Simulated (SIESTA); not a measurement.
AgPt3:

```
Pt Ag
1.0
     3.90000    0.00000    0.00000
     0.00000    3.90000    0.00000
     0.00000    0.00000    3.90000
Pt Ag
3 1
Cartesian
  1.9500 1.9500 0.0000
  1.9500 0.0000 1.9500
  0.0000 1.9500 1.9500
  0.0000 0.0000 0.0000
```

* Program: SIESTA 5.4.2
* Task: single point
* Functional: PBEsol
* Potentials or basis: PseudoDojo 0.4 standard (PBEsol files)
* Basis: DZP (energy shift 0.003 Ry; two zetas on semicore shells)
* Grid cutoff: 800 Ry
* Energy shift: 0.003 Ry
* k mesh: 7 × 7 × 7
* Occupations: fermi-dirac, width 0.05 eV
* Spin: no spin polarisation

On this cell: pressure 9.9 GPa; largest force zero by symmetry; band gap on the k mesh none (metal or under the smearing width).

The same run follows on a disturbed copy (atoms moved at random, drawn with an rms of 0.05 Å):

```
CELL_PARAMETERS angstrom
3.90000 0.00000 0.00000
0.00000 3.90000 0.00000
0.00000 0.00000 3.90000
ATOMIC_POSITIONS crystal
Pt 0.49508 0.49779 0.99349
Pt 0.50347 0.99422 0.50772
Pt 0.00295 0.49218 0.50020
Ag 0.99047 0.99869 0.99273
```

Q: What does the disturbed cell give?

A: The energy (extrapolated to zero smearing) moves by +12.4 meV/atom; pressure 10.5 GPa; largest force 1.005 eV/Å; band gap on the k mesh none (metal or under the smearing width).

Forces on the atoms (eV/Å):
```
Pt   0.070 -0.063  0.678
Pt  -0.409  0.020 -0.917
Pt  -0.155  0.252 -0.486
Ag   0.494 -0.208  0.725
```

Stress tensor (GPa, compression positive):
```
10.51  0.04  0.46
 0.04 10.45 -0.17
 0.46 -0.17 10.68
```

Caveats: short orbitals over semicore shells can move pressures by several GPa; the basis of atomic orbitals isn't converged, which shifts pressures, moduli and gaps.

Timing: two timed runs behind this (PBEsol single point; inputs of 4 atoms) took 2 min of wall time each, on one thread of Arm Neoverse V1. Launch command: `siesta < AgPt3.fdf > AgPt3.out 2>&1`. The hosts were shared, so the times are rough.
